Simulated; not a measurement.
**Elastic constants of ScAg (Pm-3m), step by step**

```
CELL_PARAMETERS angstrom
3.38259 0.00000 0.00000
0.00000 3.38259 0.00000
0.00000 0.00000 3.38259
ATOMIC_POSITIONS crystal
Sc 0.50000 0.50000 0.50000
Ag 0.00000 0.00000 0.00000
```

Computed, not measured; unless marked otherwise by PBEsol, all-electron LAPW, scalar-relativistic. k mesh 12×12×12, Fermi-Dirac smearing of 0.080 eV, basis error target 1 meV/atom. The cell was relaxed by PAW under this functional.

The cell is cubic and carries a residual pressure of -0.01 GPa at this level. Each strain component that symmetry leaves independent is applied at ±0.005, the ions relax wherever a strain frees them, and the stress (tension positive, GPa) is read. Shears are engineering strains, γ = 2ε.

| strain | size | σxx | σyy | σzz | σyz | σxz | σxy |
| --- | --- | --- | --- | --- | --- | --- | --- |
| xx | -0.005 | -0.6204 | -0.3776 | -0.3776 | 0.0000 | 0.0000 | 0.0000 |
| xx | +0.005 | 0.6172 | 0.3812 | 0.3812 | 0.0000 | 0.0000 | 0.0000 |
| yz | -0.005 | 0.0041 | 0.0059 | 0.0059 | -0.2416 | 0.0000 | 0.0000 |
| yz | +0.005 | 0.0041 | 0.0059 | 0.0059 | 0.2416 | 0.0000 | 0.0000 |

A central difference gives one constant, for example C11 ≈ (0.6172 − (-0.6204))/(0.01) = 123.8 GPa; the program then imposes the crystal's symmetry on the whole matrix.

(1) What are the independent elastic constants?

(2) Do they meet the Born conditions?

(3) What moduli does a random aggregate of grains have?

(4) With the density of 6.557 g/cm³, how fast does sound travel, and what Debye temperature follows?

(5) How far do the constants move if PAW replaces LAPW in the same cell?

(6) What happens at 30 GPa (cell relaxed there)?

## Answers

(1) C11 = 123.8, C12 = 75.9, C44 = 48.3 GPa.

(2) C11 − C12 = 47.9, C11 + 2C12 = 275.5 and C44 = 48.3 GPa must all be positive, so the crystal is elastically stable; that says nothing yet of its phonons.

(3) B = (C11 + 2C12)/3 = 91.8 GPa. G_V = (C11 − C12 + 3C44)/5 = 38.6 and G_R = 5(C11 − C12)C44/(4C44 + 3(C11 − C12)) = 34.3, so G_H = 36.4 GPa. Then E = 9BG/(3B + G) = 96.6 GPa, ν = (3B − 2G)/(6B + 2G) = 0.325 and B/G = 2.52, on the ductile side of Pugh's 1.75 (a rule of thumb).

(4) 

| direction | slow (m/s) | middle (m/s) | fast (m/s) |
| --- | --- | --- | --- |
| [100] | 2715 | 2715 | 4345 |
| [110] | 1911 | 2715 | 4753 |
| [111] | 2211 | 2211 | 4882 |

The mean of v⁻³ over directions and branches gives v_m = 2622 m/s and θ_D = (ħ/k_B) v_m (6π²n)^(1/3) = 291 K, n being atoms per volume. Young's modulus spans 66 to 123 GPa over directions, and the universal anisotropy index is 0.62.

(5) 

| constant | LAPW (GPa) | PAW (GPa) | difference |
| --- | --- | --- | --- |
| C11 | 123.8 | 123.8 | 0.0 |
| C12 | 75.9 | 75.9 | 0.0 |
| C44 | 48.3 | 48.4 | 0.1 |

(6) The volume falls to 0.8131 of its value, and C11 = 237.1, C12 = 195.0, C44 = 86.0 GPa (slopes of the stress), in this structure whether or not another phase takes over.

Caveats: responses of metals move with mesh and smearing; the frozen-core PAW files of the compared runs were fitted under PBE, their cores solved anew for this functional.

Timing: 3 timed runs behind this (PBEsol elastic-constant; inputs of 2 atoms) took 38 s to 4.6 min of wall time each, on one thread of Arm Neoverse V1. Launch command: `dft run input.yaml --threads 1 --pin off --max-ram 2048MiB --backend cpu --events-out ev --progress --plain --runs-dir out`. The hosts were shared, and the program was a development build.
